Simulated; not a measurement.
**Convergence test, TiSi**

Method: DFT PBE, scalar-relativistic, plane waves, PAW.

```
Ti Si
1.0
     3.80857   -0.00309    0.00726
     0.00262    1.81996    2.14759
     0.00556   -1.77657    2.11095
Ti Si
1 1
Direct
  0.02486 0.00059 0.04111
  0.48513 0.58434 0.57323
```

```json
{
  "plane-wave cutoff": "420 eV",
  "occupation rule": "Gaussian smearing, 0.1 eV",
  "spin treatment": "unpolarised"
}
```

The atoms are held and the k-point mesh is swept. Energies are extrapolated to zero smearing and count from the reference run, 8×10×10. The cell was strained and its atoms displaced at random, so that forces don't vanish. The meshes are Γ-centred. Pressure is positive in compression.

Times are rough; the reference took 18 s on 1 thread of Intel(R) Xeon(R) Platinum 8259CL CPU @ 2.50GHz (Skylake/Cascade Lake) (shared host), peak memory 0.53 GiB.

Q: One run gave ΔE = 108 meV/atom and P = -3.28 GPa. Which k-point mesh did it use, of 1×1×1, 2×2×2, 4×4×4, 4×6×6, 6×8×8?

A: 1×1×1. All runs:

```csv
mesh,ΔE (meV/atom),P (GPa),largest change of a force component (eV/Å),irreducible points,wall time (s)
1×1×1,108,-3.28,0.905,1,0.58
2×2×2,-698,0.86,0.331,8,1.1
4×4×4,20.4,3.65,0.078,36,2
4×6×6,4.48,3.84,0.021,76,3.1
6×8×8,3.19,4.14,0.020,196,7.8
8×10×10,0.00,4.02,0.000,404,18
```